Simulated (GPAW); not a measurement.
PrTe in GPAW: convergence with k mesh

PrTe:

```xyz
2
Lattice="0.0000 3.1586 3.1586 3.1586 0.0000 3.1586 3.1586 3.1586 0.0000" Properties=species:S:1:pos:R:3 pbc="T T T"
Pr    0.0000    0.0000    0.0000
Te    3.1586    3.1586    3.1586
```

* Program: GPAW 26.7.0
* Task: convergence study
* Functional: PBE
* Potentials or basis: GPAW PAW data sets (gpaw-data 1.2.1)
* Cutoff: 800 eV
* Basis: pw
* k mesh: 2 × 2 × 2
* Occupations: fermi-dirac, width 0.05 eV
* Spin: collinear spin, ferromagnetic start
* Starting moments: [2.0, 0.0] μB

These are the settings of the first run; the series varies k mesh, with any setting tied to it.

Hardware: 1 thread of Arm Neoverse V1, with other jobs on the host.

Problem. The values tried are 2 × 2 × 2, 3 × 3 × 3, 4 × 4 × 4, 5 × 5 × 5, 6 × 6 × 6, 7 × 7 × 7, 8 × 8 × 8, 10 × 10 × 10, loosest first. From which on does the pressure stay within 0.1 GPa of the tightest run that finished?

Solution. From 5 × 5 × 5 on.

| k mesh | energy less the tightest run, at zero smearing (meV/atom) | pressure (GPa) | largest site moment (μB) | SCF cycles | CPU time (s) | peak memory (GiB) |
| --- | --- | --- | --- | --- | --- | --- |
| 2 × 2 × 2 | 82.86 | 2.70 | 2.12 | 18 | 27 | 0.22 |
| 3 × 3 × 3 | -21.51 | 2.14 | 2.22 | 17 | 29 | 0.22 |
| 4 × 4 × 4 | -0.99 | 2.25 | 2.25 | 18 | 51 | 0.23 |
| 5 × 5 × 5 | 2.64 | 2.00 | 2.21 | 16 | 57 | 0.24 |
| 6 × 6 × 6 | 0.98 | 2.06 | 2.22 | 16 | 84 | 0.26 |
| 7 × 7 × 7 | 0.10 | 2.04 | 2.21 | 16 | 100 | 0.27 |
| 8 × 8 × 8 | -1.43 | 2.06 | 2.22 | 17 | 150 | 0.3 |
| 10 × 10 × 10 | 0.00 | 2.02 | 2.21 | 16 | 230 | 0.36 |

Against the tightest run, the largest site moment stays within 0.02 μB from 5 × 5 × 5 on. Not settled before the last step: the energy (to 1 meV/atom). Meshes of other sizes hit other points, so gaps and Fermi surfaces needn't settle smoothly. The tightest run that finished is the yardstick and may itself not be fully converged.

Caveat, for the tightest run too: one-centre terms of the f shell are cut off; the magnetic or orbital state may not be the lowest; spin-orbit coupling is left out, which moves the levels of the heavy elements; without U or exact exchange the f levels are misplaced, which can close gaps and shift moments and volumes. The state reached can hang on the start; a lower one may exist.
